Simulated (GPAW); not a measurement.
The system is SiO2.

```
CELL_PARAMETERS angstrom
4.23317 0.00000 0.00000
0.00000 4.23317 0.00000
0.00000 0.00000 2.69349
ATOMIC_POSITIONS crystal
Si 0.00000 0.00000 0.00000
Si 0.50000 0.50000 0.50000
O 0.80684 0.19316 0.50000
O 0.30684 0.30684 0.00000
O 0.19316 0.80684 0.50000
O 0.69316 0.69316 0.00000
```

The cell comes from a database or a generator and needn't be the stable form of this composition.

Program: GPAW 26.7.0. Alike in all runs: task band structure; no spin polarisation; cell as given; k mesh 5 × 5 × 8; cutoff (eV) 800; smearing fermi-dirac 0.05 eV.

Q: Order these runs on this cell by their pressure, lowest first.
A. level r2SCAN; potentials or basis GPAW PAW data sets (gpaw-data 1.2.1), pw
B. level LDA; potentials or basis the program's PAW data sets (release 1.2.1) made for this functional, pw
C. level PBE; potentials or basis GPAW PAW data sets (gpaw-data 1.2.1), pw

A: B (-10.0 GPa), A (-6.4 GPa), C (3.6 GPa).

Caveats: the PAW data sets were made with another functional, which shifts forces and pressure a little (some runs).

Time and hardware: 3 timed runs behind this (inputs of 6 atoms) took 92 s to 4 min of wall time each, on one thread of Arm Neoverse V2 or Intel Xeon Platinum 8488C (Sapphire Rapids). The hosts were shared with other jobs, which can slow a run.
